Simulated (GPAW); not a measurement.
The system is Ta2CN.

```
Ta N C
1.0
     3.14677    0.00000    0.00000
     0.00000    3.14677    0.00000
     0.00000    0.00000    4.45770
Ta N C
2 1 1
Cartesian
  1.5734 1.5734 2.2288
  0.0000 0.0000 0.0000
  1.5734 1.5734 0.0000
  0.0000 0.0000 2.2288
```

The cell comes from a database or a generator and needn't be the stable form of this composition.

* Program: GPAW 26.7.0
* Task: relaxation of cell and atoms
* Functional: PBEsol
* Dispersion: D3
* Potentials or basis: PAW data sets generated in the run's folder for this functional
* Cutoff: 800 eV
* Basis: pw
* k mesh: 6 × 6 × 5
* Occupations: fermi-dirac, width 0.05 eV
* Spin: no spin polarisation

At the start: pressure -15.0 GPa; volume 11.04 Å³/atom.

Where does the relaxation end?

Over 5 steps the energy falls by 22.7 meV/atom and the volume is 10.55 Å³/atom (-4.4 %); space group P4/mmm (No. 123, to 0.05 Å).

Step by step:
```tsv
step	energy change (eV)	largest force (eV/Å)	pressure (GPa)	volume (Å³)
1	0.0000	0.0000	-14.99	44.14
2	-0.0392	0.0000	-11.61	43.66
3	-0.0904	0.0000	0.71	42.10
4	-0.0908	0.0000	-0.01	42.18
5	-0.0909	0.0000	0.00	42.18
```

Final structure:
```
CELL_PARAMETERS angstrom
3.09693 0.00000 0.00000
0.00000 3.09693 0.00000
0.00000 0.00000 4.39801
ATOMIC_POSITIONS crystal
Ta 0.50000 0.50000 0.50000
Ta 0.00000 0.00000 0.00000
N 0.50000 0.50000 0.00000
C 0.00000 0.00000 0.50000
```

Caveat: the real-space grid changes only in steps as the cell moves; pairwise dispersion overbinds metals, which lowers pressure and volume.

The PBEsol+D3 cell relaxation behind this (4 atoms in its input) took 3.4 min (wall time) on one thread of Intel Xeon Platinum 8259CL (Skylake/Cascade Lake). The host was shared with other jobs.
